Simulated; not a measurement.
## Sensitivity of the gradients in AlH3 with an Al vacancy to the input

Cell: a supercell of AlH3 (space group Pnnm) built from a COD entry, with all atoms left at the host's positions.

```
CELL_PARAMETERS angstrom
0.00000 7.35553 5.77509
5.38062 0.00000 5.77509
5.38062 7.35553 0.00000
ATOMIC_POSITIONS crystal
Al 0.75000 0.75000 0.25000
Al 0.00000 0.00000 0.50000
Al 0.50000 0.50000 0.00000
Al 0.64872 0.35128 0.43614
Al 0.14872 0.85128 0.93614
Al 0.35128 0.64872 0.56386
Al 0.85128 0.14872 0.06386
Al 0.31386 0.18614 0.10128
Al 0.81386 0.68614 0.60128
Al 0.18614 0.31386 0.39872
Al 0.68614 0.81386 0.89872
H 0.50000 0.00000 0.00000
H 0.00000 0.50000 0.50000
H 0.75000 0.25000 0.25000
H 0.25000 0.75000 0.75000
H 0.81215 0.49665 0.26555
H 0.31215 0.99665 0.76555
H 0.49665 0.81215 0.42565
H 0.99665 0.31215 0.92565
H 0.17565 0.01555 0.24665
H 0.67565 0.51555 0.74665
H 0.01555 0.17565 0.56215
H 0.51555 0.67565 0.06215
H 0.68785 0.00335 0.23445
H 0.18785 0.50335 0.73445
H 0.00335 0.68785 0.07435
H 0.50335 0.18785 0.57435
H 0.32435 0.48445 0.25335
H 0.82435 0.98445 0.75335
H 0.48445 0.32435 0.93785
H 0.98445 0.82435 0.43785
H 0.01830 0.98170 0.11190
H 0.51830 0.48170 0.61190
H 0.98170 0.01830 0.88810
H 0.48170 0.51830 0.38810
H 0.13810 0.36190 0.23170
H 0.63810 0.86190 0.73170
H 0.36190 0.13810 0.26830
H 0.86190 0.63810 0.76830
H 0.82625 0.17375 0.45125
H 0.32625 0.67375 0.95125
H 0.17375 0.82625 0.54875
H 0.67375 0.32625 0.04875
H 0.29875 0.20125 0.92375
H 0.79875 0.70125 0.42375
H 0.20125 0.29875 0.57625
H 0.70125 0.79875 0.07625
```

Atoms are numbered from 1 in the order listed; like atoms form one site, named after its first atom.

Reference run. All values are calculated (DFT, PBE, plane waves and PAW, scalar-relativistic, collinear spin, 420 eV cutoff, Γ-centred 3×3×3 k-points, Fermi–Dirac smearing 0.01 eV, cell charge -2), not measured. Start moments as typed (μB): 0 0 0 0 0 0 0 0 0 0 0 0 0 0 0 0 0.5 0 0.5 0 0 0 0 0 0.5 0 0.5 0 0 0 0 0 0 0 0 0 0 0 0 0 0 0 0 0.5 0 0.5 0 by atom.

Question: The input is changed as follows: `scf.algorithm`: not typed → density_mixing; `kpoints.mp_grid.grid`: [3, 3, 3] → [1, 1, 1]. What happens to V_zz (10²¹ V/m²) and η?

Answer: 

```tsv
site	atom	V_zz reference	η reference	V_zz changed	η changed
Al1	1	-0.75	0.62	-0.46	0.46
Al2	2	-0.57	0.36	0.39	0.93
Al4	4	1.19	0.76	-1.24	0.45
Al8	8	-3.40	0.62	-3.91	0.62
Al9	9	-1.87	0.75	-2.02	0.85
H12	12	1.75	0.03	1.74	0.05
H14	14	1.76	0.06	1.77	0.05
H16	16	0.83	0.32	0.85	0.32
H17	17	0.45	0.05	0.45	0.06
H20	20	0.82	0.36	0.83	0.36
H32	32	-0.77	0.80	-0.77	0.83
H44	44	0.71	0.01	0.69	0.01
```

The largest change of V_zz along a kept axis is on Al8, from -3.40 to -3.91. The whole tensor moves most on Al1, by 1.03 along its most changed direction. In per cent, |V_zz| changes by +15 on Al (all sites that start above 2). On Al4, Al1, Al2 the largest principal value lies along another axis in the second run, so the two V_zz can't be compared directly. The table leaves out 5 of the 17 sites, with |V_zz| up to 1.50; their tensors move by 0.02 at most along any direction. The statements above cover all sites. The changed run opens a gap. The absolute magnetisation of the cell goes from 0.8 to 1.1 μB. SCF iterations: 21 and 13. In the changed run the k-mesh is coarser than the standard one, so its values aren't converged ones.

On the reference run: The defect repeats with the cell of 47 atoms, so it feels its images: sites between two images don't show the values beside a lone defect, and zeros or small values of η there can come from the images' arrangement. Al and H carry a gradient in the pure host already, so the values there aren't the defect's effect alone. A uniform background compensates the cell's charge. The defect cell has no gap above 0.1 eV on its mesh, so the values can hang on the smearing and the k-mesh. The neighbours have not yet relaxed around the defect (largest force 1.5 eV/Å), so a real crystal will differ.

Run times: of two timed runs behind this (inputs of 47 atoms), the shorter needed 18 s of wall time and the longer 2.1 min, on one thread of Intel Xeon Platinum 8259CL (Skylake/Cascade Lake). Launch command: `dft run input.yaml --threads 1 --pin off --max-ram 3072MiB --backend cpu --events-out ev --progress --plain --runs-dir out`. The machines were shared, so the times are rough. The program was a development build.
